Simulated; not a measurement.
**Notes on YbNi2P2**

```
CELL_PARAMETERS angstrom
0.00000 3.84310 0.00000
3.84310 0.00000 0.00000
1.92155 1.92155 -4.67442
ATOMIC_POSITIONS crystal
Yb 0.00000 0.00000 0.00000
P 0.37500 0.37500 0.25000
P 0.62500 0.62500 0.75000
Ni 0.75000 0.25000 0.50000
Ni 0.25000 0.75000 0.50000
```

Method: PBE, no spin polarisation; PAW, plane waves to 420 eV, 6×6×6 Γ-centred mesh, fermi-dirac occupations (width 0.1 eV), atoms fixed.

Stress: The pressure is 3.2 GPa (compression positive), so with the atoms held at these fractions the cell would first expand.
Electronic structure: It is a metal, with about 3.1 states/eV a cell as the mean within 0.25 eV of the Fermi level, mostly Ni d (34 %), Yb f (32 %) and P p (17 %).
Forces: The largest is on P3 (and as large on other atoms): 0.54 eV/Å, components (0.00, 0.00, -0.54). It makes 121° with the line to a nearest neighbour, Ni4 at 2.25 Å.
Formation energy: -0.94 eV an atom against the elements' usual phases (free molecules for gases, crystals otherwise, with no correction for O₂ or N₂), so it is bound against them; other compounds may still compete. Relaxing would lower it.

Origin: a database entry at a rescaled volume. Caveats: no spin polarisation, so a magnetic state may lie lower; f levels without a U or exact exchange are poorly placed.

Timing: the run behind this (5 atoms in its input) needed 97 s of wall time on one thread (processor not recorded). The program was a development build.
